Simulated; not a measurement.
MgPd: the change of energy less free atoms and pressure with volume per atom

All results are calculated. Periodic Kohn-Sham DFT of a crystal at fixed atoms; pressure and stress are positive in compression; the energy is the free energy less that of spherical unpolarised free atoms; site moments are those in the method's own spheres, positive along +z.

Cell of the first row (space group Pm-3m, No. 221):
```
cell vectors (Å)
   3.0915     0.0000     0.0000
   0.0000     3.0915     0.0000
   0.0000     0.0000     3.0915
atoms (fractions of the cell vectors)
Mg  0.00000  0.00000  0.00000
Pd  0.50000  0.50000  0.50000
```

Settings of every row: method all-electron LAPW; functional PBEsol; relativity scalar; k mesh 13x13x13; filling fermi-dirac; smearing width 0.08 eV; basis error target 0.25 meV/atom; nucleus gaussian.

Atom start moment: 0 on all atoms.

Limits: the cell comes from a prototype or a list of computed structures and needn't be the stable phase.

```
row  volume per atom (Å³)  energy less free atoms (eV/atom)  pressure (GPa)
  1                14.774                           -3.7689            5.86
  2                15.394                           -3.7817           0.958
  3                15.708                                 ?               ?
  4                16.022                           -3.7774          -3.009
  5                16.651                           -3.7592          -6.178
```

Question: what energy less free atoms and pressure should row 3 give?

Worked fit of energy less free atoms. Take u = (V_r/V)^(2/3) − 1 with V_r = 15.708 Å³ an atom, which is twice the finite (Eulerian) strain; such expansions in the strain, on which the Birch-Murnaghan equation of state is built, carry the rest volume and the bulk modulus. The shown rows have u = 0.04171, 0.01355, -0.01311, -0.03812. Least squares give energy less free atoms = −3.78149 − 0.1619 × u + 11.108 × u² eV/atom; a straight line predicts inner rows, each left out in turn, worse (root mean square 0.011 against 0.00013 eV/atom). The rows lie off it by 0.0000, -0.0001, 0.0001, 0.0000. Its lowest point lies at u = 0.0073, or V = 15.54 Å³ an atom, and the curvature there gives the bulk modulus at fixed shape and fractions, B = (4/9)(1 + u)² E″(u)/V = 103 GPa. The withheld row has u = 0, so the fit gives −3.78149 − 0.1619 × (0) + 11.108 × (0)² = -3.7815 eV/atom.

The calculation gave -3.7815 eV/atom. The fit meets it to the printed digit.

Worked fit of pressure. Take u = (V_r/V)^(2/3) − 1 with V_r = 15.708 Å³ an atom, which is twice the finite (Eulerian) strain; such expansions in the strain, on which the Birch-Murnaghan equation of state is built, carry the rest volume and the bulk modulus. The shown rows have u = 0.04171, 0.01355, -0.01311, -0.03812. Least squares give pressure = −1.1377 + 149.136 × u + 445.5 × u² GPa; a straight line predicts inner rows, each left out in turn, worse (root mean square 0.45 against 0.016 GPa). The rows lie off it by 0.002, -0.007, 0.007, -0.003 (root mean square 0.0053 GPa). The pressure vanishes at u = 0.0075, or V = 15.53 Å³ an atom, and there the bulk modulus at fixed shape and fractions is B = −V dP/dV = (2/3)(1 + u) dP/du = 105 GPa. The withheld row has u = 0, so the fit gives −1.1377 + 149.136 × (0) + 445.5 × (0)² = -1.138 GPa.

The calculation gave -1.136 GPa. The fit lies 0.002 GPa (0.017 % of the column's range) below it; its largest miss of a shown row is 0.007 GPa.

Run times: 5 timed runs behind this (inputs of 2 atoms) needed 10 to 22 s of wall time each (median 12 s), on one thread of Intel Xeon 6975P-C (Granite Rapids). Launch command: `dft run input.yaml --threads 1 --pin off --max-ram 2048MiB --backend cpu --events-out ev --progress --plain --runs-dir out`. The hosts were shared, so the times are rough. The program was a development build.
